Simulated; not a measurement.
## RbTh₂Se₆: a workflow

Method: PBE, scalar-relativistic; no spin polarisation; PAW, 420 eV, Γ-centred 8×8×8 mesh, 0.05 eV Gaussian smearing; PAW files: the program's generated set soft_2.

The chain of runs began from a structure of the Materials Project database, expanded in volume; all values here are this work's own. Such entries can be computed or ordered models and not known phases.

Starting cell:

```xyz
9
Lattice="-2.1764 2.8692 11.7013 2.1764 -2.8692 11.7013 2.1764 2.8692 -11.7013" Properties=species:S:1:pos:R:3 pbc="T T T"
Rb    0.0000    0.0000    0.0000
Se    2.1764    1.4685   -2.5112
Se    0.0000    0.0000    5.3551
Se    2.1764    1.4685    2.5112
Se    0.0000    1.4007    9.1901
Se    0.0000    1.4007   14.2125
Se    0.0000    0.0000   18.0475
Th    2.1764    0.0000    7.5051
Th    0.0000    2.8692    4.1962
```

The first steps of the search for zero pressure:

```csv
run,level,k-mesh,kind,V (Å³/atom),P (GPa),gap on the mesh (eV)
1,PBE,6×6×6,fixed cell,32.48,-3.6,metal
2,PBE,6×6×6,"shape and atoms relaxed, volume fixed",32.48,-1.8,metal
```

(1) At which volume does PBE reach zero pressure?

Answer:

(1) 30.51 Å³/atom, about 6.1 % under the start.

The steps that followed:

```csv
run,level,k-mesh,kind,V (Å³/atom),P (GPa),E − E(final) (meV/atom),gap on the mesh (eV)
3,PBE,6×6×6,"shape and atoms relaxed, volume fixed",32.09,-1.4,–,metal
4,PBE,6×6×6,"shape and atoms relaxed, volume fixed",30.75,-0.2,–,metal
5,PBE,6×6×6,"shape and atoms relaxed, volume fixed",30.51,0.0,–,metal
6,PBE,8×8×8,"shape and atoms relaxed, volume fixed",30.51,0.0,0.0,metal
```

The final structure (symmetry read at 0.01 Å). It takes space group Immm (No. 71, orthorhombic). Conventional cell: a = 4.253 Å, b = 5.616 Å, c = 22.991 Å, α = 90.00°, β = 90.00°, γ = 90.00°. Rb (site symmetry mmm) is surrounded by 8 Se at 3.59 Å. Se (site symmetry m) has 2 Se at 2.74 to 2.88 Å and 2 Th at 3.01 Å as nearest neighbours. Around Se (site symmetry mm2) lie 4 Th at 2.99 to 3.02 Å. Th (site symmetry mm2) is surrounded by 8 Se at 2.99 to 3.02 Å. (Shells end 15 % past the nearest neighbour.)

| atom | site | symmetry | x | y | z |
| --- | --- | --- | --- | --- | --- |
| Rb | 2a | mmm | 0.0000 | 0.0000 | 0.0000 |
| Se | 8l | m.. | 0.5000 | 0.2562 | 0.8911 |
| Se | 4i | mm2 | 0.5000 | 0.5000 | 0.7286 |
| Th | 4j | mm2 | 0.0000 | 0.5000 | 0.8198 |

- At the final geometry the gap, band path included, is zero (metallic).
- Against the elements' standard states, run alike and uncorrected, the formation energy is -1.47 eV/atom.
- The runs in the table took roughly 30 core-minutes.

**What lies behind the numbers.**

With 129 valence electrons in the calculation's cell and no magnetic order, the bands, two electrons each, can't all be full or empty: band theory demands a metal. (Only strong correlation, outside this picture, could make a Mott insulator of it.)

No spin–orbit coupling, a notable omission for heavy elements. Spin polarisation wasn't tried.
